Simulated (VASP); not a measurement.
The system is CsAu.

```
Cs Au
1.0
     4.25800    0.00000    0.00000
     0.00000    4.25800    0.00000
     0.00000    0.00000    4.25800
Cs Au
1 1
Cartesian
  2.1290 2.1290 2.1290
  0.0000 0.0000 0.0000
```

```yaml
Program: VASP 6.6.1
Task: relaxation of cell and atoms
Functional: PBE
Potentials_or_basis: VASP PAW PBE potentials, release 64 (Cs_sv, Au)
Cutoff: 600 eV
k_mesh: 6 × 6 × 6
Occupations: gaussian, width 0.02 eV
Spin: no spin polarisation
```

At the start: pressure 1.1 GPa; volume 38.60 Å³/atom.

Q: Where does the relaxation end?

A: Over 4 steps the energy falls by 10.2 meV/atom and the volume is 41.98 Å³/atom (+8.8 %); space group Pm-3m (No. 221, to 0.05 Å).

Step by step:
| step | energy change (eV) | largest force (eV/Å) | pressure (GPa) | volume (Å³) |
| --- | --- | --- | --- | --- |
| 1 | 0.0000 | 0.0000 | 1.06 | 77.20 |
| 2 | -0.0143 | 0.0000 | 0.54 | 80.09 |
| 3 | -0.0200 | 0.0000 | -0.12 | 84.85 |
| 4 | -0.0204 | 0.0000 | -0.01 | 83.96 |

Final structure:
```
Cs Au
1.0
     4.37881    0.00000    0.00000
     0.00000    4.37881    0.00000
     0.00000    0.00000    4.37881
Cs Au
1 1
Direct
  0.50000 0.50000 0.50000
  0.00000 0.00000 0.00000
```

Timing: the PBE cell relaxation behind this (2 atoms in its input) took 30 s of wall time on one MPI rank of Intel Xeon 6975P-C (Granite Rapids). Launch command: `mpirun -np 1 vasp_std > vasp.out`. The host was shared with other jobs, which can slow a run.
